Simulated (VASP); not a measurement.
ZrSe3:

```
CELL_PARAMETERS angstrom
5.41090 0.00000 0.00000
0.00000 3.74880 0.00000
-1.22942 0.00000 9.36363
ATOMIC_POSITIONS crystal
Zr 0.28500 0.25000 0.65600
Zr 0.71500 0.75000 0.34400
Se 0.76200 0.25000 0.55400
Se 0.23800 0.75000 0.44600
Se 0.45600 0.25000 0.17400
Se 0.54400 0.75000 0.82600
Se 0.88800 0.25000 0.16900
Se 0.11200 0.75000 0.83100
```

* Program: VASP 6.6.1
* Task: relaxation of cell and atoms
* Functional: LDA
* Potentials or basis: VASP PAW LDA potentials, release 64 (Zr_sv, Se)
* Cutoff: 600 eV
* k mesh: 6 × 8 × 4
* Occupations: gaussian, width 0.03 eV
* Spin: no spin polarisation

At the start: pressure -2.2 GPa; volume 23.74 Å³/atom.

Q: Where does the relaxation end?

A: Over 51 steps the energy falls by 12.7 meV/atom and the volume is 22.15 Å³/atom (-6.7 %); space group P2_1/m (No. 11, to 0.05 Å).

The path:
```
step  energy change (eV)  largest force (eV/Å)  pressure (GPa)  volume (Å³)
   1              0.0000                0.2453           -2.17       189.94
   3             -0.0455                0.4557            0.35       184.16
   5             -0.0732                0.2189           -0.04       181.85
   7             -0.0837                0.1077            0.08       181.02
   9             -0.0894                0.1416           -0.58       181.02
  11             -0.0932                0.1072            0.01       179.00
  13             -0.0942                0.0822           -0.04       179.04
  15             -0.0958                0.0876            0.01       178.60
  17             -0.0980                0.0417            0.17       178.18
  19             -0.0993                0.0250           -0.23       178.65
  21             -0.0999                0.0451           -0.02       178.07
  23             -0.0999                0.0396           -0.06       178.20
  25             -0.1004                0.0309            0.08       177.68
  27             -0.1006                0.0255           -0.05       177.77
  29             -0.1007                0.0173            0.00       177.48
  31             -0.1007                0.0140           -0.01       177.62
  33             -0.1007                0.0144           -0.01       177.55
  35             -0.1009                0.0298            0.13       177.19
  37             -0.1010                0.0266            0.12       177.16
  39             -0.1011                0.0173            0.08       177.05
  41             -0.1012                0.0203            0.06       176.98
  43             -0.1014                0.0348           -0.06       177.13
  45             -0.1015                0.0148            0.02       177.01
  47             -0.1016                0.0204            0.04       177.06
  49             -0.1016                0.0197           -0.07       177.31
  51             -0.1016                0.0095           -0.05       177.20
```

Final structure:
```
CELL_PARAMETERS angstrom
5.26641 0.00000 0.02843
0.00000 3.66593 0.00000
-1.14669 0.00000 9.17211
ATOMIC_POSITIONS crystal
Zr 0.28441 0.25000 0.66378
Zr 0.71559 0.75000 0.33622
Se 0.76237 0.25000 0.55681
Se 0.23763 0.75000 0.44319
Se 0.44754 0.25000 0.16721
Se 0.55246 0.75000 0.83279
Se 0.90660 0.25000 0.16250
Se 0.09340 0.75000 0.83750
```

Time and hardware: the LDA cell relaxation behind this (8 atoms in its input) needed 98 min (wall time) on 4 MPI ranks of Intel Xeon Platinum 8375C (Ice Lake). The command was `mpirun -np 4 vasp_std > vasp.out`. The host was shared, so the time is rough.
